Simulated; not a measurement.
The following input was run with an electronic-structure code.

```yaml
crystal:
  lattice:
    - [1.4075, 0.8126205039, 4.6838666667]
    - [-1.4075, 0.8126205039, 4.6838666667]
    - [0.0, -1.6252410078, 4.6838666667]
  atoms:
    - { symbol: Li, position: [0.0, 0.0, 0.0] }
    - { symbol: Co, position: [0.5, 0.5, 0.5] }
    - { symbol: O, position: [0.2397, 0.2397, 0.2397] }
    - { symbol: O, position: [0.7603, 0.7603, 0.7603] }
basis:
  ecutwfc: 420
kpoints:
  mp_grid: { grid: [12, 12, 12] }
hamiltonian:
  xc: pbe
  hubbard: { sites: [{ species: Co, l: d, u_eff: 3.32 }] }
scf:
  occupations: { method: gaussian, width: 0.02 }
output:
  forces: true
  stress: true
  eigenvalues: true
  populations: true
```

Launched with
```bash
dft run input.yaml --threads 1 --pin off --max-ram 2560MiB --backend cpu --events-out ev --progress --plain --runs-dir out
```

Level of theory: DFT PBE+U, scalar-relativistic, plane waves, PAW.

From the run's log, abridged (iterations and final results):

```
SCF iter   1: F=—  HF=-6470.050552 eV  |F-HF|=—  |Δ(HF+E_count)|=         —  Δρ=4.85e-1  dr2=5.89e1  ethr=3.10e-3  ⟨swp⟩=4.9  Hψ=15345  notcnv=0
SCF iter   2: F=—  HF=-6518.325357 eV  |F-HF|=—  |Δ(HF+E_count)|=    4.83e1  Δρ=1.31e0  dr2=4.86e2  ethr=3.10e-3  ⟨swp⟩=7.9  Hψ=14685  notcnv=0  defer=19  recentre
SCF iter   3: F=—  HF=-6464.082481 eV  |F-HF|=—  |Δ(HF+E_count)|=    5.42e1  Δρ=9.71e-2  dr2=1.13e0  ethr=3.10e-3  ⟨swp⟩=4.6  Hψ=12828  notcnv=0  defer=17
SCF iter   4: F=—  HF=-6464.324831 eV  |F-HF|=—  |Δ(HF+E_count)|=   2.42e-1  Δρ=7.72e-2  dr2=5.76e-1  ethr=3.10e-3  ⟨swp⟩=2.2  Hψ=6086  notcnv=0
SCF iter   5: F=—  HF=-6464.874542 eV  |F-HF|=—  |Δ(HF+E_count)|=   5.50e-1  Δρ=3.69e-2  dr2=1.78e-1  ethr=1.80e-3  ⟨swp⟩=2.3  Hψ=7563  notcnv=0
SCF iter   6: F=—  HF=-6465.000299 eV  |F-HF|=—  |Δ(HF+E_count)|=   1.26e-1  Δρ=5.87e-2  dr2=7.93e-1  ethr=5.55e-4  ⟨swp⟩=3.7  Hψ=8500  notcnv=0  defer=1  recentre
SCF iter   7: F=—  HF=-6465.054356 eV  |F-HF|=—  |Δ(HF+E_count)|=   5.41e-2  Δρ=1.06e-2  dr2=5.01e-2  ethr=5.55e-4  ⟨swp⟩=3.2  Hψ=9836  notcnv=0  defer=2
SCF iter   8: F=—  HF=-6465.058350 eV  |F-HF|=—  |Δ(HF+E_count)|=   3.99e-3  Δρ=5.57e-3  dr2=2.12e-2  ethr=1.57e-4  ⟨swp⟩=3.1  Hψ=6365  notcnv=0  defer=1
SCF iter   9: F=—  HF=-6465.053775 eV  |F-HF|=—  |Δ(HF+E_count)|=   4.58e-3  Δρ=2.92e-3  dr2=3.93e-3  ethr=6.64e-5  ⟨swp⟩=3.0  Hψ=6540  notcnv=0  defer=1
SCF iter  10: F=—  HF=-6465.053577 eV  |F-HF|=—  |Δ(HF+E_count)|=   1.98e-4  Δρ=2.11e-4  dr2=1.36e-5  ethr=1.23e-5  ⟨swp⟩=2.8  Hψ=6412  notcnv=0  defer=1
SCF iter  11: F=—  HF=-6465.053584 eV  |F-HF|=—  |Δ(HF+E_count)|=   7.00e-6  Δρ=4.66e-5  dr2=3.86e-7  ethr=4.25e-8  ⟨swp⟩=2.0  Hψ=6809  notcnv=0
SCF iter  12: F=-6465.053584 eV  HF=-6465.053584 eV  |F-HF|=1.03e-9  |Δ(HF+E_count)|=   1.99e-9  Δρ=3.96e-6  dr2=3.27e-9  ethr=3.13e-10  ⟨swp⟩=5.6  Hψ=17526  notcnv=0
SCF 1 converged in 12 iterations: F = -6465.053584 eV  dr2 = 3.27e-9
SCF converged after 12 iterations
Free energy (F): -6465.053584 eV
Harris-Foulkes:  -6465.053584 eV  (|F-HF|=1.03e-9)
Internal energy: -6465.053584 eV  (E = F + TS)
E sigma→0 (E₀):  -6465.053584 eV
Fermi energy:    11.055510 eV
--- Per-component energies (eV) ---
  E_band       = -427.573325
  E_kinetic    = 825.057447
  E_local      = -4747.288523  (includes V_loc(G=0)·N_el)
  E_nonlocal   = 517.333622
  E_hartree    = 1980.009703
  E_xc         = -317.726529
  E_vxc        = -407.999879  (∫ρ·V_xc dr)
  E_hubbard    = 1.583297  (on-site DFT+U / exact-exchange correction)
  E_vhub       = -9.070094  (the Hubbard potential's part of the band-sum identity)
  E_paw        = -1849.109897  (= ΣΔE_a)
  E_vpaw       = -565.626315  (= ΣTr[D̂ρ^β])
  E_aug_tail   = 0.004810  (compensation charges beyond the density's cutoff)
  E_ewald      = -2874.917512
  E_smearing   =  0.000000  (= −TS)
--- Forces (eV/Å), atoms counted from 1 ---
  atom   1  Li     0.00000000     0.00000000     0.00000000
  atom   2  Co     0.00000000     0.00000000     0.00000000
  atom   3  O      0.00000000     0.00000000     0.18528741
  atom   4  O      0.00000000     0.00000000    -0.18528741
--- Stress (GPa, compression-positive) ---
        5.529409       0.000000       0.000000
        0.000000       5.529409       0.000000
        0.000000       0.000000       3.691759
  P = ⅓ Tr σ = 4.9169 GPa (49.169 kbar)
--- Band table (eV; the first three rows and the last of 189) ---
  k-point 0: bands = ["-84.3636", "-47.6428", "-47.6428", "-47.5803", "-33.8204", "-9.2128", "-7.4453", "3.5055", "5.6599", "5.6599", "8.1977", "8.1977", "8.7420", "8.8678", "8.8678", "9.2851", "13.1070", "13.1070", "16.7095", "18.7681"]
  k-point 1: bands = ["-84.3630", "-47.6479", "-47.6440", "-47.5795", "-33.8180", "-9.1291", "-7.4298", "3.6114", "5.4859", "5.7231", "7.8247", "7.9150", "8.7556", "8.8295", "9.0761", "9.4209", "12.8910", "13.0681", "17.0074", "19.1684"]
  k-point 2: bands = ["-84.3614", "-47.6620", "-47.6474", "-47.5772", "-33.8113", "-8.8905", "-7.3905", "3.9128", "5.1049", "5.8952", "6.9401", "7.4684", "8.6173", "8.8793", "9.3043", "9.5433", "12.5438", "12.9864", "17.7596", "20.0850"]
  k-point 188: bands = ["-84.3632", "-47.6428", "-47.6428", "-47.5803", "-33.8198", "-9.0795", "-7.6637", "4.3832", "5.6799", "5.6799", "7.1884", "8.2187", "8.2187", "8.7951", "8.7951", "9.5798", "13.1193", "13.1193", "17.9830", "19.0429"]
Occupation matrices written to <dir>
--- Löwdin populations: 4 sites ---
  site symbol q [e]
     0     Li      2.2754
     1     Co     15.8996
     2      O      6.8365
     3      O      6.8365
  spilling = 0.004753 (of n_electrons = 32.000000)
```

Self-consistency was reached.

The run took 13 s on 1 thread of Intel(R) Xeon(R) Platinum 8375C CPU @ 2.90GHz (Ice Lake), on a shared host, peak memory 0.48 GiB.